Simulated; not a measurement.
Crystal: CrAgS2.

```
Ag Cr S
1.0
     1.74870    1.00961    6.82700
    -1.74870    1.00961    6.82700
     0.00000   -2.01922    6.82700
Ag Cr S
1 1 2
Direct
  0.84400 0.84400 0.84400
  0.00000 0.00000 0.00000
  0.26590 0.26590 0.26590
  0.72870 0.72870 0.72870
```

* Program: an electronic-structure code
* Task: single point
* Functional: PBE
* Potentials or basis: all-electron LAPW, scalar-relativistic
* Cutoff: 288 eV (chosen from the basis error)
* Basis error allowed: 0.001 eV/atom
* k mesh: 9 × 9 × 9
* Occupations: fermi-dirac, width 0.05 eV
* Spin: collinear spin, ferromagnetic start
* Starting moments: [0.0, 3.0, 0.0, 0.0] μB

On this cell: pressure 1.1 GPa; largest force 0.546 eV/Å; net moment 3.00 μB per cell; site moments Ag +0.02; Cr +2.91; S -0.02, -0.05 μB; band gap on the k mesh 0.76 eV, indirect (least direct gap 0.92 eV).

The same run follows on a disturbed copy (atoms moved at random, drawn with an rms of 0.05 Å):

```xyz
4
Lattice="1.7487 1.0096 6.8270 -1.7487 1.0096 6.8270 0.0000 -2.0192 6.8270" Properties=species:S:1:pos:R:3 pbc="T T T"
Ag    0.0029    0.0327   17.3212
Cr   -0.0267    0.0371    0.0009
S    -0.0067   -0.0213    5.5030
S    -0.0208    0.0007   14.9013
```

**Question.** What changes?

**Answer.** The energy moves by -0.1 meV/atom; pressure 1.8 GPa; largest force 0.485 eV/Å; net moment 3.00 μB per cell; site moments Ag +0.03; Cr +2.86; S -0.01, -0.05 μB; band gap on the k mesh 0.73 eV, indirect (least direct gap 0.95 eV).

Forces in eV/Å, atoms in the order of the input:
```
Ag   0.003 -0.020  0.059
Cr   0.104 -0.469  0.067
S   -0.086  0.307 -0.231
S   -0.021  0.183  0.105
```

Stress tensor (GPa, compression positive):
```
 2.03  0.09  0.13
 0.09  2.18 -0.36
 0.13 -0.36  1.24
```

Caveats: an odd mesh through Γ misses points on the zone boundary, where band edges often lie; a cell with one magnetic atom can't hold antiferromagnetic order, which such compounds often take.

Of two timed runs behind this (PBE single point; inputs of 4 atoms), the shorter took 50 s of wall time and the longer 3.1 min, on 4 threads of Intel Xeon Platinum 8488C (Sapphire Rapids). Launch command: `dft run input.yaml --threads 4 --pin off --max-ram 12288MiB --backend cpu --events-out ev --progress --plain --runs-dir out`. The hosts were shared, so the times are rough. The program was a development build.
